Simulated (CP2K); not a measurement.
Runs of CP2K 2026.2 on TlS. It takes space group Pm-3m (No. 221, cubic). The conventional cell has a = 3.596 Å, b = 3.596 Å, c = 3.596 Å, α = 90.00°, β = 90.00°, γ = 90.00°. Around Tl (site symmetry m-3m) lie 8 S at 3.11 Å. S (site symmetry m-3m) is surrounded by 8 Tl at 3.11 Å. The cell comes from a database or a generator and needn't be the stable form of this composition.

| task | level | potentials or basis | k mesh | smearing | EPS_SCF | k points reduced by the point group | NGRIDS | hirshfeld SHAPE_FUNCTION | VORONOI_RADII | gap on the mesh (eV) | pressure (GPa) |
| --- | --- | --- | --- | --- | --- | --- | --- | --- | --- | --- | --- |
| single point | PBEsol | POTENTIAL_UZH Tl GTH-PBE-q13, S GTH-PBE-q6; TZVP-MOLOPT-PBE-GTH basis | 7 × 7 × 7 | gaussian 0.02 eV | 1.0E-6 | yes | 4 | - | - | none | -2.9 |
| atomic charges | revPBE | POTENTIAL_UZH Tl GTH-PBE-q13, S GTH-PBE-q6; TZVP-MOLOPT-PBE-GTH basis | 7 × 7 × 7 | fermi-dirac 0.1 eV | 1.0E-6 | yes | 5 | DENSITY | COVALENT | none | (a) |
| single point | PBEsol | POTENTIAL_UZH Tl GTH-PBE-q13, S GTH-PBE-q6; TZVP-MOLOPT-PBE-GTH basis | 7 × 7 × 7 | gaussian 0.05 eV | 1.0E-6 | yes | 5 | - | - | none | -2.9 |
| single point | LDA | GTH_POTENTIALS Tl GTH-PADE-q13, S GTH-PADE-q6; TZVP-MOLOPT-PBE-GTH basis | 7 × 7 × 7 | gaussian 0.1 eV | 1.0E-6 | yes | 5 | - | - | none | -4.9 |

Alike in all rows: no spin polarisation; cell as given.

Problem. Fill in the values left out.

Solution. (a) 2.2.

Caveats: the basis of atomic orbitals isn't converged, which shifts pressures, moduli and gaps; the potentials were made for another functional, which shifts forces and pressure (some runs).

A k mesh can miss the band edges, and the runs leave out spin-orbit coupling on Tl.

A gap of «none» marks a metal or a gap under the smearing width.

Timing: 4 timed runs behind this (inputs of 2 atoms) took 22 to 24 s of wall time each, on one thread of Intel Xeon 6975P-C (Granite Rapids). Among them: LDA single point, 22 s; PBEsol single point (2 runs), 22 to 24 s each. Launch command of the longest: `OMP_NUM_THREADS=1 cp2k.psmp -i tls_scf.inp -o tls_scf.out`. The times give a sense of scale, and aren't a controlled comparison. The hosts were shared, so the times are rough.
